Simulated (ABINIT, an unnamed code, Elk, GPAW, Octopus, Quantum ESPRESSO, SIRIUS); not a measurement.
One calculation of AlPt, 7 ways

```xyz
2
Lattice="3.0915 0.0000 0.0000 0.0000 3.0915 0.0000 0.0000 0.0000 3.0915" Properties=species:S:1:pos:R:3 pbc="T T T"
Pt    1.5652    1.6067    1.5169
Al   -0.0030   -0.0163    0.0119
```

The cell comes from a database or a generator and needn't be the stable form of this composition.

Atoms were shifted at random by some hundredths of an Å from the given cell, which wasn't relaxed again for these runs.

Alike in all runs: task single point; functional PBEsol; k mesh 9 × 9 × 9; occupations fermi-dirac, width 0.05 eV; no spin polarisation; no spin-orbit coupling. Pressure is positive in compression and, in plane waves, holds the error of the finite cutoff.

| program and potentials | plane-wave cutoff (eV) | notes | pressure (GPa) | largest force (eV/Å) | energy over the undisturbed cell (meV/atom) |
| --- | --- | --- | --- | --- | --- |
| Elk, all-electron APW+lo, large basis | - | - | - | 0.329 | - |
| Octopus, pseudodojo_pbesol (PseudoDojo 0.4, PBEsol) | - | 10.5 valence electrons an atom on average | - | 0.336 | 7.24 |
| Quantum ESPRESSO, GBRV 1.5 PBEsol | 612 | 9.5 valence electrons an atom on average | -5.73 | 0.329 | 7.30 |
| ABINIT, PseudoDojo NC SR PBEsol v0.4.1 standard | 1143 | 10.5 valence electrons an atom on average | -5.46 | 0.339 | 7.53 |
| SIRIUS, PseudoDojo 0.4.1 PBEsol standard (scalar relativistic) | 1152 | 10.5 valence electrons an atom on average | -5.46 | 0.339 | - |
| GPAW, PAW data sets generated for this functional | 600 | 9.5 valence electrons an atom on average | -4.70 | 0.339 | 7.54 |
| unnamed code, all-electron LAPW, scalar-relativistic | - | - | -5.21 | 0.328 | - |

Force on atom 1 (Pt), eV/Å:

| program and potentials | x | y | z |
| --- | --- | --- | --- |
| Elk, all-electron APW+lo, large basis | -0.084 | -0.280 | 0.151 |
| Octopus, pseudodojo_pbesol (PseudoDojo 0.4, PBEsol) | -0.085 | -0.286 | 0.154 |
| Quantum ESPRESSO, GBRV 1.5 PBEsol | -0.084 | -0.280 | 0.151 |
| ABINIT, PseudoDojo NC SR PBEsol v0.4.1 standard | -0.086 | -0.288 | 0.155 |
| SIRIUS, PseudoDojo 0.4.1 PBEsol standard (scalar relativistic) | -0.086 | -0.288 | 0.155 |
| GPAW, PAW data sets generated for this functional | -0.086 | -0.289 | 0.156 |
| unnamed code, all-electron LAPW, scalar-relativistic | -0.084 | -0.279 | 0.151 |

The pressure spans -5.73 (Quantum ESPRESSO, GBRV 1.5 PBEsol) to -4.70 GPa (GPAW, PAW data sets generated for this functional), with all-electron results at -5.21.

Differences between rows come from potentials, basis sets and numerical settings, since the functional is the same but for its coding. Runs on potential files found faulty are left out.

Wall time with 2 atoms in the input: PBEsol single point in the unnamed code, 2.5 min on one thread. Time covers all that its run computed. The hosts were shared, so the times are rough. The unnamed code was a development build. Quantum ESPRESSO was version 7.5.
